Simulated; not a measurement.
Slab: MoSe2, a slab with vacuum.

```
Mo Se
1.0
     3.32106    0.00000    0.00000
    -1.66053    2.87612    0.00000
     0.00000    0.00000   22.89381
Mo Se
2 4
Direct
  0.33333 0.66667 0.85196
  0.66667 0.33333 0.14804
  0.66667 0.33333 0.77976
  0.33333 0.66667 0.07576
  0.66667 0.33333 0.92424
  0.33333 0.66667 0.22024
```

```yaml
Program: an electronic-structure code
Task: single point
Functional: PBE
Potentials_or_basis: built-in PAW
Cutoff: "420 eV (not typed: the program's choice for these potentials)"
k_mesh: 9 × 9 × 2
Occupations: fermi-dirac, width 0.05 eV
Spin: no spin polarisation
```

On this cell: largest force 0.251 eV/Å; band gap on the k mesh 1.28 eV, indirect (least direct gap 1.40 eV).

The same run follows on a disturbed copy (atoms moved at random, drawn with an rms of 0.05 Å):

```
Mo Se
1.0
     3.32106    0.00000    0.00000
    -1.66053    2.87612    0.00000
     0.00000    0.00000   22.89381
Mo Se
2 4
Direct
  0.32956 0.67019 0.85163
  0.66982 0.33072 0.14818
  0.66555 0.31866 0.77911
  0.31438 0.65618 0.07558
  0.67246 0.34348 0.92417
  0.34632 0.66657 0.21871
```

Q: What changes?

A: The energy moves by +9.6 meV/atom; largest force 0.883 eV/Å; band gap on the k mesh 1.25 eV, indirect (least direct gap 1.36 eV).

Forces in eV/Å, atoms in the order of the input:
```
Mo   0.499 -0.299  0.015
Mo  -0.263 -0.146 -0.604
Se  -0.306  0.431 -0.173
Se   0.498  0.202 -0.197
Se  -0.194 -0.135  0.109
Se  -0.234 -0.053  0.850
```

Stress tensor (GPa, compression positive):
```
 0.56  0.20 -0.74
 0.20  0.66 -0.98
-0.74 -0.98  1.83
```

Caveats: odd divisions of the mesh miss points on the zone boundary, where band edges often lie, so the gap on the mesh can be too wide.

A k mesh can miss the band edges.

Time and hardware: of two timed runs behind this (PBE single point; inputs of 6 atoms), the shorter took 7.7 s of wall time and the longer 28 s, on 2 threads of AMD EPYC 7B13 (Zen 3). Launch command: `dft run input.yaml --threads 2 --pin off --max-ram 5120MiB --backend cpu --events-out ev --progress --plain --runs-dir out`. The hosts were shared, and the program was a development build.
